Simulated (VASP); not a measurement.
# Find the fault: BaO, G0W0 on PBE

BaO, Fm-3m (no. 225), 2 atoms in the cell. PBE, GW; PAW potentials Ba_sv_GW, O_GW (PBE set).

The run ends normally, but its results are wrong: correction of the gap between the band edges on the mesh 1.227 in place of 1.047 eV; quasiparticle gap at the zone centre 5.323 in place of 5.201 eV.

The input:

INCAR.step1:
```
PREC = Accurate ; ENCUT = 500
ISMEAR = 0 ; SIGMA = 0.05
LASPH = True ; LREAL = False
GGA = PE ; ALGO = Normal
EDIFF = 1E-8 ; NELM = 150
LWAVE = True ; LCHARG = False
KPAR = 4
```

INCAR.step2:
```
PREC = Accurate ; ENCUT = 500
ISMEAR = 0 ; SIGMA = 0.05
LASPH = True ; LREAL = False
GGA = PE ; ALGO = Exact
NELM = 1 ; EDIFF = 1E-8
ISTART = 1 ; NBANDS = 148
LWAVE = False ; LCHARG = False
LOPTICS = True ; KPAR = 4
```

INCAR.step3:
```
PREC = Accurate ; ENCUT = 500
ISMEAR = 0 ; SIGMA = 0.05
LASPH = True ; LREAL = False
GGA = PE ; ALGO = EVGW0
NBANDS = 148 ; NBANDSGW = 12
ENCUTGW = 100 ; NOMEGA = 48
PRECFOCK = Normal ; ISTART = 1
LWAVE = False ; LCHARG = False
NELMGW = 1 ; KPAR = 4
```

KPOINTS:
```
k-points
0
Gamma
  3 3 3
```

POSCAR:
```
BaO
1.0
    0.0000000000      2.7500000000      2.7500000000
    2.7500000000      0.0000000000      2.7500000000
    2.7500000000      2.7500000000      0.0000000000
Ba O
1 1
Direct
    0.0000000000      0.0000000000      0.0000000000
    0.5000000000      0.5000000000      0.5000000000
```

Commands (each step's output is kept before the next begins):
```
cat potpaw_PBE.64/Ba_sv_GW/POTCAR potpaw_PBE.64/O_GW/POTCAR > POTCAR
cp INCAR.step1 INCAR
mpirun -np 4 vasp_std > vasp.out
cp INCAR.step2 INCAR
mpirun -np 4 vasp_std > vasp.out
cp INCAR.step3 INCAR
mpirun -np 4 vasp_std > vasp.out
```

## Answer

Cause: empty states never written. The GW step needs the empty states of the step before, which LWAVE = False keeps from being written.

Changes that mend it:
```
(step 2)
- LWAVE = False
+ LWAVE = True
```

The working inputs serve as the yardstick here. Their own meshes and cutoffs needn't be converged.

Cost: 3 timed runs behind this (inputs of 2 atoms) took 24 s to 2.9 h of wall time each, on 4 MPI ranks of Intel Xeon Platinum 8559C (Emerald Rapids). Of these: PBE relaxation, 2.9 h. The hosts were shared with other jobs, which can slow a run.
